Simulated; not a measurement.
**Zr7N4O8: ⁹¹Zr NMR of the central transition**

Cell: a computed structure from the Materials Project (it need not be an observed phase).

Space group P-1 (No. 2); a = 6.2314, b = 6.2889, c = 6.4869 Å, α = 100.48°, β = 99.87°, γ = 99.13°.

```csv
site,Wyckoff,site symmetry,x,y,z
Zr1,2i,1,0.2789,0.1268,0.6193
Zr2,1a,-1,0.0000,0.0000,0.0000
Zr3,2i,1,0.8408,0.3850,0.6782
Zr4,2i,1,0.6045,0.3245,0.1344
N8,2i,1,0.9311,0.0753,0.6827
N9,2i,1,0.5656,0.4061,0.8183
O12,2i,1,0.3232,0.0824,0.9524
O13,2i,1,0.5777,0.1690,0.4071
O14,2i,1,0.9440,0.3281,0.1082
O15,2i,1,0.1842,0.4288,0.5695
```

One atom of each set is listed.

The numbers come from a DFT calculation (PBE, plane waves and PAW, scalar-relativistic, 420 eV cutoff, Γ-centred 4×4×4 k-points, Fermi–Dirac smearing 0.02 eV).

⁹¹Zr has I = 5/2 and Q = -176.0 mb (Pyykkö 2018); at 11.7 T its Larmor frequency is ν₀ = 46.5 MHz. Only the quadrupole interaction is simulated: positions count from each site's isotropic chemical shift, and shift anisotropy, dipolar and J coupling are left out.

Q: What does the ⁹¹Zr spectrum (static powder) show for each site?

A: 

| site | first shell | C_Q (MHz) | η | P_Q (MHz) | δ_QIS (ppm) | breadth (kHz) |
| --- | --- | --- | --- | --- | --- | --- |
| Zr1 | 4 O at 2.14–2.51 Å, 3 N at 2.20–2.31 Å | -42.3 | 0.32 | 43.1 | -5142 | 1548 |
| Zr2 | 4 O at 2.09–2.16 Å, 2 N at 2.18 Å | -54.4 | 0.52 | 56.8 | -8963 | 2925 |
| Zr3 | 2 N at 2.08–2.12 Å, 4 O at 2.15–2.36 Å | -37.1 | 0.18 | 37.3 | -3867 | 1075 |
| Zr4 | 4 O at 2.14–2.29 Å, 2 N at 2.14–2.19 Å | 31.3 | 0.63 | 33.3 | -3075 | 1033 |

δ_QIS = −(ν_Q²/30ν₀²)[I(I+1) − 3/4](1 + η²/3) × 10⁶ ppm with ν_Q = 3|C_Q|/[2I(2I−1)]; it falls as 1/B₀² in ppm, and the breadth as 1/B₀ in kHz.

With ν_Q/ν₀ up to 0.18, terms beyond second order are no longer negligible.

Without spin–orbit coupling (the program notes it for Zr) the gradients can shift by some per cent, and by up to a factor of two, as the program warns.

Hardware: 1 thread of Arm Neoverse V1 (aarch64; 8 cores open to the job, memory cap 2.5 GiB, no GPU), a shared host with a load of 0.3 a core. Wall time 1.7 min, CPU time 1.7 min, peak memory 0.89 GiB.
